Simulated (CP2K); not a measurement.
# MnAu under changes of volume

One of the cells (16.503 Å³/atom); the others are scaled copies at fixed shape and fractional positions:

```xyz
2
Lattice="3.2078 0.0000 0.0000 0.0000 3.2078 0.0000 0.0000 0.0000 3.2078" Properties=species:S:1:pos:R:3 pbc="T T T"
Au    0.0000    0.0000    0.0000
Mn    1.6039    1.6039    1.6039
```

The cell comes from a database or a generator and needn't be the stable form of this composition.

| Item | Value |
| --- | --- |
| Program | CP2K 2026.2 |
| Functional | PBEsol |
| Potentials or basis | GTH_POTENTIALS Au GTH-PBE-q11, Mn GTH-PBE-q15; TZVP-MOLOPT-SR-GTH basis |
| Density cutoff | 6803 eV |
| k mesh | 8 × 8 × 8 |
| Occupations | fermi-dirac, width 0.05 eV |
| Spin | collinear spin, ferromagnetic start |
| Starting moments | [0.0, 4.0] μB |

| volume (Å³/atom) | energy over the lowest point (meV/atom) | pressure (GPa) | moment (μB per cell) |
| --- | --- | --- | --- |
| 15.513 | 12.63 | 6.1 | 4.01 |
| 15.843 | 3.50 | 3.1 | 4.07 |
| 16.173 | 0.00 | 0.5 | 4.14 |
| 16.503 | ? | ? | ? |
| 16.834 | 7.24 | -4.1 | 4.24 |
| 17.164 | 17.65 | -6.2 | 4.26 |
| 17.494 | 32.29 | -8.0 | 4.27 |

What does the run at 16.503 Å³/atom give?

Energy over the lowest point 1.36 meV/atom; pressure -1.9 GPa; moment 4.20 μB per cell.

Worked out: A Birch-Murnaghan fit of order 3 (a polynomial in V^(-2/3)) to the other rows has its minimum at 16.25 Å³/atom with B0 = V·E''(V) = 118 GPa (rough, since the energies scatter). It gives 1.21 meV/atom at 16.503 Å³/atom, against the run's 1.36, and -dE/dV = -1.8 GPa, against -1.9. A parabola through the other rows of the moment, of slope 0.136 μB per Å³/atom there, gives 4.19 μB, against the run's 4.20.

Energies are extrapolated to zero smearing.

Caveats: with these potentials and basis sets, volumes of gold and of layered tellurides can stand 1.5 % and more from those of plane-wave programs; the potentials were made for another functional, which shifts forces and pressure; the basis of atomic orbitals isn't converged, which shifts pressures, moduli and gaps.

Timing: 7 timed runs behind this (PBEsol single point; inputs of 2 atoms) took 60 s to 1.8 min of wall time each (median 69 s), on one thread of Arm Neoverse V1. Launch command: `OMP_NUM_THREADS=1 cp2k.psmp -i mnau_eos.inp -o mnau_eos.out`. The hosts were shared, so the times are rough.
